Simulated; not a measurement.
## Defect calculation, host ZrS3

Computed with an electronic-structure code, DFT PBE+D3(BJ), scalar-relativistic, plane waves, PAW. (420 eV cutoff, 2×2×2 k-mesh, shifted by half a step, Gaussian smearing of 0.01 eV, collinear spin in charge 0 alone)

Host crystal, relaxed:

```xyz
8
Lattice="5.0855 0.0000 0.0219 0.0000 3.6095 0.0000 -1.1284 0.0000 8.8280" Properties=species:S:1:pos:R:3 pbc="T T T"
Zr    0.7006    2.7071    5.8006
Zr    3.2565    0.9024    3.0493
S     4.2847    2.7071    1.4691
S    -0.3276    0.9024    7.3808
S     0.7077    0.9024    3.9264
S     3.2495    2.7071    4.9235
S     1.7564    0.9024    7.3443
S     2.2008    2.7071    1.5056
```

Supercell of 32 atoms, rows in host cell vectors: 1 -2 0; 1 2 0; 0 0 1. Atoms relax at the host's cell from a start displaced at random by 0.06 Å near the defect, so other minima may exist. The cell is small, so energies carry finite-size errors of tenths of an eV. The host's Kohn–Sham gap is 1.03 eV. Atoms are taken from and returned to the elements' standard states. Charged cells are corrected for image charges with the computed static dielectric tensor (mean 11.2) and aligned with the host's potential at far atoms (alignment terms reach 0.18 eV; the program doubts the alignment in some charges, where it is up to 0.10 eV). No band-filling term is added, and the Fermi level counts from the host's valence band top.

Starting moments were lost in some runs.

The defect is an interstitial at (0.167, 0.250, 0.111) of the host cell.

```tsv
charge	E_f at the valence band top (eV)	over the neutral state (eV)	moment (μB)	largest move (Å)	atoms near the site
+1	0.45	0.16	0.00	1.27	1 S at 1.36 Å, 1 S at 2.69 Å, 2 S at 2.91 Å, 2 S at 2.94 Å
0	0.29	0.00	0.00	1.28	1 S at 1.36 Å, 1 S at 2.69 Å, 2 S at 2.92 Å, 2 S at 2.95 Å
-1	1.59	1.30	0.00	1.39	1 S at 1.36 Å, 1 S at 2.57 Å, 2 S at 2.92 Å
```

Among the charges computed the stable one is 0 at the valence band top and stays so across the gap. In charge +1, 0 the cell has partly filled bands: a level of the defect may be part filled, the carrier may sit in the host's bands, or levels may cross between the k points, so transitions that involve it are doubtful. Other sites of the defect weren't tried.

Problem. Which element is it? Judge by the nearest distance in charge 0 and covalent radii.
A. Ag
B. Mo
C. Sn
D. H
E. Tl

Solution. D. The nearest neighbour is S at 1.36 Å, and the summed covalent radii with S are 2.50 Å for Ag, 1.36 Å for H, 2.59 Å for Mo, 2.44 Å for Sn, 2.50 Å for Tl, so H fits best. Bonds can miss such sums by a tenth of an ångström or more.

Wall-clock times, where recorded: PBE+D3(BJ) single point (32 atoms), 4.5 s on 4 threads of virtual AMD Turin (Zen 5); PBE+D3(BJ) relaxation (3 runs, 33 atoms), 84 s to 5.9 min each on 4 threads of Intel Xeon Platinum 8375C (Ice Lake). Launch command: `dft run input.yaml --threads 4 --pin off --max-ram 10240MiB --backend cpu --events-out ev --progress --plain --runs-dir out`. Each time covers all that its run computed. The machines were shared with other jobs. The program was a development build.
